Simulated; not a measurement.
## Varying the input for MgTl

All trials start from this input:

```yaml
crystal:
  lattice:
    - [3.635, 0.0, 0.0]
    - [0.0, 3.635, 0.0]
    - [0.0, 0.0, 3.635]
  atoms:
    - { symbol: Mg, position: [0.0, 0.0, 0.0] }
    - { symbol: Tl, position: [0.5, 0.5, 0.5] }
basis:
  ecutwfc: 420
kpoints:
  mp_grid: { grid: [4, 4, 4] }
hamiltonian:
  xc: pbe
scf:
  occupations: { method: gaussian, width: 0.1 }
output:
  forces: true
  stress: true
  eigenvalues: true
```

Command:

```bash
dft run input.yaml --threads 1 --pin off --max-ram 1331MiB --backend cpu --events-out ev --progress --plain --runs-dir out
```

The run converges in 6 SCF iterations on 10 irreducible k-points: pressure 2.58 GPa, no gap.

Settings here are deliberately varied, not converged. Each trial's input is given as a difference from the reference's; energies are extrapolated to zero smearing where there is one, and pressure is positive in compression. Charged cells sit in a uniform background, and their pressures hang on that convention.

Trial 1:

```diff
+total_charge: 0.1
 scf:
-  occupations: { method: gaussian, width: 0.1 }
+  occupations: { method: tetrahedron_uncorrected }
+  mixing: { preconditioner: none }
+  max_iter: 30
+  convergence: { dr2_threshold: "1e-11 eV" }
```

The run converges in 8 SCF iterations on 10 irreducible k-points: pressure 5.32 GPa (with the neutralising background of the charged cell), no gap. It warns that the printed bands weren't solved further after the SCF.

Trial 2:

```diff
 basis:
-  ecutwfc: 420
+  ecutwfc: "16 Ha"
 kpoints:
+  band_path: { path: [[0, 0, 0], [0.5, 0, 0], [0.5, 0.5, 0.5]], npoints: 4 }
 scf:
-  occupations: { method: gaussian, width: 0.1 }
+  occupations: { method: fermi_dirac, width: 0.2 }
+  max_iter: 40
```

The run converges in 6 SCF iterations on 10 irreducible k-points: energy 8.97 meV per atom below the reference, pressure 2.71 GPa, no gap.

Trial 3:

```diff
 hamiltonian:
-  xc: pbe
+  xc: pbesol
 scf:
-  occupations: { method: gaussian, width: 0.1 }
+  occupations: { method: fermi_dirac, width: "0.01 Ry" }
+magnetization:
+  spin_polarized: true
+  initial_magnetization: 2.0
```

The run converges in 15 SCF iterations on 10 irreducible k-points: pressure 0.35 GPa, no gap, cell moment 0.00 μB. It warns that the starting moments were lost.

Trial 4 (volume scaled):

```diff
 crystal:
   lattice:
-    - [3.635, 0.0, 0.0]
-    - [0.0, 3.635, 0.0]
-    - [0.0, 0.0, 3.635]
+    - [3.2382538196, 0.0, 0.0]
+    - [0.0, 3.2382538196, 0.0]
+    - [0.0, 0.0, 3.2382538196]
-basis:
-  ecutwfc: 420
+basis: {}
 scf:
-  occupations: { method: gaussian, width: 0.1 }
+  occupations: { method: fermi_dirac, width: "3000 K" }
+  n_extra_bands: 2
```

The run converges in 6 SCF iterations on 10 irreducible k-points: energy 599 meV per atom above the reference, pressure 34.34 GPa, no gap.

Trial 5:

```diff
 kpoints:
-  mp_grid: { grid: [4, 4, 4] }
+  mp_grid: { kspacing: 0.66 }
 hamiltonian:
-  xc: pbe
+  xc: pbesol
 scf:
+  lower_state_search: "off"
+  n_extra_bands: 8
 output:
+  dos: {}
```

The run converges in 6 SCF iterations on 4 irreducible k-points: pressure 3.42 GPa, no gap.

Trial 6 (volume scaled):

```diff
 crystal:
   lattice:
-    - [3.635, 0.0, 0.0]
-    - [0.0, 3.635, 0.0]
-    - [0.0, 0.0, 3.635]
+    - [3.2937861095, 0.0, 0.0]
+    - [0.0, 3.2937861095, 0.0]
+    - [0.0, 0.0, 3.2937861095]
+total_charge: 2
 basis:
-  ecutwfc: 420
+  ecutwfc: "18 Ry"
 scf:
+  mixing: { ndim: 6 }
+  initial_density: { chi_scale: 0, normalization: atom }
+  max_iter: 57
```

The run converges in 7 SCF iterations on 10 irreducible k-points: pressure 56.04 GPa (with the neutralising background of the charged cell) (unreliable at so low a cutoff), no gap. It warns that the cutoff lies under the recommended one, 420 eV for these potentials.

Trial 7:

```diff
 kpoints:
-  mp_grid: { grid: [4, 4, 4] }
+  mp_grid: { kspacing: 1.4 }
 scf:
-  occupations: { method: gaussian, width: 0.1 }
+  occupations: { method: cold, width: 0.0017 }
+  n_extra_bands: 12
 output:
+  populations: true
```

The run converges in 27 SCF iterations on 4 irreducible k-points: energy 461 meV per atom below the reference, pressure 0.10 GPa, no gap.

Trial 8:

```diff
 basis:
-  ecutwfc: 420
+  ecutwfc: 330
+  precision: f64
 hamiltonian:
-  xc: pbe
+  xc: lda
+  dispersion: d3bj
 scf:
+  max_iter: 100
 output:
+  dos: { method: smearing }
+magnetization:
+  spin_polarized: true
```

The run converges in 9 SCF iterations on 10 irreducible k-points: pressure -3.64 GPa, no gap, cell moment 0.00 μB. It warns that the cutoff lies under the recommended one, 420 eV for these potentials; that the dispersion damping is borrowed from another functional; that no starting moments were given; that the state wasn't tested for a lower one.

Trial 9:

```diff
 basis:
-  ecutwfc: 420
+  ecutwfc: 270
 hamiltonian:
-  xc: pbe
+  xc: r2scan
 scf:
-  occupations: { method: gaussian, width: 0.1 }
+  occupations: { method: methfessel_paxton, width: 0.079 }
+  max_iter: 30
+  convergence: { dr2_threshold: "1e-10 eV" }
```

The run converges in 8 SCF iterations on 10 irreducible k-points: pressure 0.68 GPa (unreliable at so low a cutoff), no gap. It warns that the cutoff lies under the recommended one, 500 eV for these potentials.

Wall time of the runs with 2 atoms in the input: PBE single point (6 runs), 1.6 to 3.4 s each; LDA+D3(BJ) single point, 2.7 s; r2SCAN single point, 2.9 s; PBEsol single point (2 runs), 1.9 to 5.9 s each. They ran on one thread (processor not recorded). Each time covers all that its run computed. The program was a development build.
